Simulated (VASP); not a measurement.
# Ga3Se (Pm-3m) in VASP: reference runs, part 2 of 2

VASP 6.6.1. Earlier steps stand in the parts before.

### Step 3. Single point, PBEsol (atoms moved at random, drawn with an rms of 0.05 Å)

INCAR

```
PREC     = Accurate       # precision mode
ENCUT    = 520            # plane-wave cutoff, eV
EDIFF    = 1E-7           # SCF threshold, eV
ISMEAR   = -1             # smearing method
SIGMA    = 0.05           # smearing width, eV
LREAL    = F              # projectors in reciprocal space
LASPH    = T              # aspherical terms in the spheres
NELM     = 60             # most SCF steps
ALGO     = Normal         # electronic algorithm
ISIF     = 2              # what is computed and relaxed
LWAVE    = F              # write WAVECAR
LCHARG   = F              # write CHGCAR
GGA      = PS             # functional
NBANDS   = 30             # bands
```

KPOINTS

```
regular mesh
0
Gamma
  6 6 6
```

POSCAR

```
Ga3Se
1.0
    4.4324650000      0.0000000000      0.0000000000
    0.0000000000      4.4324650000      0.0000000000
    0.0000000000      0.0000000000      4.4324650000
Se Ga
1 3
Direct
    0.0009510000      0.0023570000      0.0027340000
    0.5122880000      0.4914970000     -0.0003980000
    0.5063790000      0.0011830000      0.4970060000
    0.0050230000      0.4984880000      0.4909640000
```

Potentials or basis: VASP PAW PBE potentials, release 64 (Se, Ga_d).

Started as:

```sh
$ cat potpaw_PBE.64/Se/POTCAR potpaw_PBE.64/Ga_d/POTCAR > POTCAR
$ mpirun -np 1 vasp_std > vasp.out
```

OUTCAR:

```text
PREC = Accurate
   ENCUT = 520
   EDIFF = 1E-7
   ISMEAR = -1
   LREAL = F
   LASPH = T
   NELM = 60
   ISIF = 2
   GGA = PS

 ion  position               nearest neighbor table
   1  0.001  0.002  0.003-
   2  0.512  0.491  1.000-
   3  0.506  0.001  0.497-
   4  0.005  0.498  0.491-

  LATTYP: Found a simple cubic cell.
 ALAT       =     4.4324650000

  Lattice vectors:

 A1 = (   4.4324650000,   0.0000000000,   0.0000000000)
 A2 = (   0.0000000000,   4.4324650000,   0.0000000000)
 A3 = (   0.0000000000,   0.0000000000,   4.4324650000)

Analysis of symmetry for initial positions (statically):
=====================================================================
 Subroutine PRICEL returns:
 Original cell was already a primitive cell.

 Routine SETGRP: Setting up the symmetry group for a
 simple cubic supercell.

 Subroutine GETGRP returns: Found  1 space group operations
 (whereof  1 operations were pure point group operations)
 out of a pool of 48 trial point group operations.

The static configuration has the point symmetry C_1 .

Analysis of symmetry for dynamics (positions and initial velocities):
=====================================================================
 Subroutine PRICEL returns:
 Original cell was already a primitive cell.

 Routine SETGRP: Setting up the symmetry group for a
 simple cubic supercell.

 Subroutine GETGRP returns: Found  1 space group operations
 (whereof  1 operations were pure point group operations)
 out of a pool of 48 trial point group operations.

The dynamic configuration has the point symmetry C_1 .

 Subroutine INISYM returns: Found  1 space group operations
 (whereof  1 operations are pure point group operations),
 and found     1 'primitive' translations

----------------------------------------------------------------------------------------

                                     Primitive cell

  volume of cell :      87.0835

  direct lattice vectors                    reciprocal lattice vectors
     4.432465000  0.000000000  0.000000000     0.225608098  0.000000000  0.000000000
     0.000000000  4.432465000  0.000000000     0.000000000  0.225608098  0.000000000
     0.000000000  0.000000000  4.432465000     0.000000000  0.000000000  0.225608098

  length of vectors
     4.432465000  4.432465000  4.432465000     0.225608098  0.225608098  0.225608098

  position of ions in fractional coordinates (direct lattice)
     0.000951000  0.002357000  0.002734000
     0.512288000  0.491497000  0.999602000
     0.506379000  0.001183000  0.497006000
     0.005023000  0.498488000  0.490964000

  ion indices of the primitive-cell ions
   primitive index   ion index
                 1           1
                 2           2
                 3           3
                 4           4

----------------------------------------------------------------------------------------

 KPOINTS: regular mesh

Automatic generation of k-mesh.
 Grid dimensions read from file:
 generate k-points for:    6    6    6

 Generating k-lattice:

  Cartesian coordinates                     Fractional coordinates (reciprocal lattice)
     0.037601350  0.000000000  0.000000000     0.166666667  0.000000000  0.000000000
     0.000000000  0.037601350  0.000000000     0.000000000  0.166666667  0.000000000
     0.000000000  0.000000000  0.037601350     0.000000000  0.000000000  0.166666667

  Length of vectors
     0.037601350  0.037601350  0.037601350

  Shift w.r.t. Gamma in fractional coordinates (k-lattice)
     0.000000000  0.000000000  0.000000000

 Subroutine IBZKPT returns following result:
 ===========================================

 Found    112 irreducible k-points:

 Following reciprocal coordinates:
            Coordinates               Weight
  0.000000  0.000000  0.000000      1.000000
  0.166667  0.000000  0.000000      2.000000
  0.000000  0.166667  0.000000      2.000000
  0.000000  0.000000  0.166667      2.000000
  0.333333  0.000000  0.000000      2.000000
  0.000000  0.333333  0.000000      2.000000
[... 16 lines left out ...]
  0.000000 -0.333333  0.166667      2.000000
 -0.166667  0.000000  0.333333      2.000000
 [... further k-points ...]
   k-points           NKPTS =    112   k-points in BZ     NKDIM =    112   number of bands    NBANDS=     30
   number of dos      NEDOS =    301   number of ions     NIONS =      4
   total plane-waves  NPLWV =  46656
   dimension x,y,z NGX =    36 NGY =   36 NGZ =   36
   dimension x,y,z NGXF=    72 NGYF=   72 NGZF=   72
   ions per type =               1   3
   NGX,Y,Z   is equivalent  to a cutoff of  13.50, 13.50, 13.50 a.u.
   NGXF,Y,Z  is equivalent  to a cutoff of  27.00, 27.00, 27.00 a.u.
 SYSTEM =  unknown system
   PREC   = accura    normal or accurate (medium, high low for compatibility)
   ISTART =      0    job   : 0-new  1-cont  2-samecut
   ICHARG =      2    charge: 1-file 2-atom 10-const
   ISPIN  =      1    spin polarized calculation?
   LNONCOLLINEAR =      F non collinear calculations
   LSORBIT =      F    spin-orbit coupling
   LASPH  =      T    aspherical Exc in radial PAW
   ENCUT  =  520.0 eV  38.22 Ry    6.18 a.u.   8.24  8.24  8.24*2*pi/ulx,y,z
   NELM   =     60;   NELMIN=  2; NELMDL= -5     # of ELM steps
   EDIFF  = 0.1E-06   stopping-criterion for ELM
   LREAL  =      F    real-space projection
   EDIFFG = 0.1E-05   stopping-criterion for IOM
   NSW    =      0    number of steps for IOM
   IBRION =     -1    ionic relax: 0-MD 1-quasi-New 2-CG
   NFREE  =      0    steps in history (QN), initial steepest desc. (CG)
   ISIF   =      2    stress and relaxation
   ISYM   =      2    0-nonsym 1-usesym 2-fastsym
   POTIM  = 0.5000    time-step for ionic-motion
   TEBEG  =    0.0;   TEEND  =   0.0 temperature during run
   PSTRESS=    0.0 pullay stress
   NELECT =      45.0000    total number of electrons
   NUPDOWN=      -1.0000    fix difference up-down
   EMIN   =  10.00;   EMAX   =-10.00  energy-range for DOS
   EFERMI =   0.00;   METHOD = LEGACY
   ISMEAR =    -1;   SIGMA  =   0.05  broadening in eV -4-tet -1-fermi 0-gaus
   EFERMI_NEDOS =   21; number of points for ismear=-14 and -15
   IALGO  =     38    algorithm
   IMIX   =      4    mixing-type and parameters
     AMIX     =   0.40;   BMIX     =  1.00
     AMIX_MAG =   1.60;   BMIX_MAG =  1.00
  volume/ion in A,a.u.               =      21.77       146.92
  Fermi-wavevector in a.u.,A,eV,Ry     =   1.313713  2.482557 23.481488  1.725841
  Thomas-Fermi vector in A             =   2.444016
   LORBIT       =      0    0 simple, 1 ext, 2 COOP (PROOUT), +10 PAW based schemes
   GGA     = PS    functional components
   LHFCALC =     F    Hartree Fock is set to
   AEXX    =    0.0000 exact exchange contribution
   IVDW    =     0    specifies the selected vdW correction
   LEPSILON=     F    determine dielectric tensor
   LRPA    =     F    only Hartree local field effects (RPA)
 non-spin polarized calculation
  energy-cutoff  :      520.00
  volume of cell :       87.08
 maximum number of plane-waves:      2364
 NGX is ok and might be reduce to    36
   NGX = 17   NGY = 17   NGZ = 17

 number of electron      45.0000002 magnetization

 Free energy of the ion-electron system (eV)
  ---------------------------------------------------
  ext. energy  EPLUGINS =         0.00000000
  ---------------------------------------------------
  free energy    TOTEN  =       -13.94504706 eV

  energy without entropy =      -13.93443969  energy(sigma->0) =      -13.93974337

 E-fermi :   4.4789     XC(G=0): -10.4067

 val. band max:        4.4449384996   @ k =   0.5000   0.0000   0.1667
 cond. band min:       4.5944719120   @ k =   0.3333  -0.1667   0.5000
 fundamental gap:      0.1495334123
 Fermi energy:         4.4788556654

 k-point     1 :       0.0000    0.0000    0.0000
  band No.  band energies     occupation
      1     -10.4939      2.00000
      2     -10.4705      2.00000
      3     -10.4703      2.00000
      4     -10.4700      2.00000
      5     -10.4173      2.00000
      6     -10.4170      2.00000
[... 22 lines left out ...]
     29      10.4481      0.00000
     30      11.5324      0.00000
[... 728 lines left out ...]
  band No.  band energies     occupation
      1     -10.4493      2.00000
      2     -10.4366      2.00000
      3     -10.4156      2.00000
      4     -10.4101      2.00000
      5     -10.4030      2.00000
      6     -10.3780      2.00000
[... 22 lines left out ...]
     29       9.6441      0.00000
     30      10.2714      0.00000

 [... further k-points ...]

------------------------ aborting loop because EDIFF is reached ----------------------------------------

  FORCE on cell =-STRESS in cart. coord.  units (eV):
  Direction    XX          YY          ZZ          XY          YZ          ZX
  --------------------------------------------------------------------------------------
  -------------------------------------------------------------------------------------
  Total       -1.9139014     -1.9182509     -1.9097561     -0.0034790      0.0001453      0.0064248
  in kB      -35.2122834    -35.2923065    -35.1360187     -0.0640076      0.0026736      0.1182054
  external PRESSURE =     -35.2135362 kB  Pullay stress =       0.0000000 kB

 VOLUME and BASIS-vectors are now :
 -----------------------------------------------------------------------------
  energy-cutoff  :      520.00
  volume of cell :       87.08
      direct lattice vectors                 reciprocal lattice vectors
     4.432465000  0.000000000  0.000000000     0.225608098  0.000000000  0.000000000
     0.000000000  4.432465000  0.000000000     0.000000000  0.225608098  0.000000000
     0.000000000  0.000000000  4.432465000     0.000000000  0.000000000  0.225608098

 POSITION                                       TOTAL-FORCE (eV/Angst)
 -----------------------------------------------------------------------------------
      0.00422      0.01045      0.01212         0.015302     -0.019028     -0.018216
      2.27070      2.17854      4.43070        -0.033356      0.039405     -0.048860
      2.24451      0.00524      2.20296        -0.023454     -0.048462      0.028525
      0.02226      2.20953      2.17618         0.041508      0.028085      0.038551
 -----------------------------------------------------------------------------------
    total drift:                                0.000288      0.000527     -0.000234

  FREE ENERGIE OF THE ION-ELECTRON SYSTEM (eV)
  ---------------------------------------------------
  free  energy   TOTEN  =       -13.9450470631 eV

  energy  without entropy=      -13.9344396868  energy(sigma->0) =      -13.93974337
```

Wall time 2.7 min (1 thread of AMD EPYC 9R45 (Zen 5), shared host); peak memory 0.34 GiB.

Results:

```
Free energy            : -13.9450 eV
Pressure               : -3.5 GPa
Largest force          : 0.071 eV/Å
Band gap on the k mesh : none (metal or under the smearing width)
```

Forces in eV/Å, atoms in the order of the input:
```
Se   0.015 -0.019 -0.018
Ga  -0.033  0.039 -0.049
Ga  -0.023 -0.048  0.029
Ga   0.042  0.028  0.039
```

Caveat: the PAW data sets were made with another functional, which shifts forces and pressure a little.
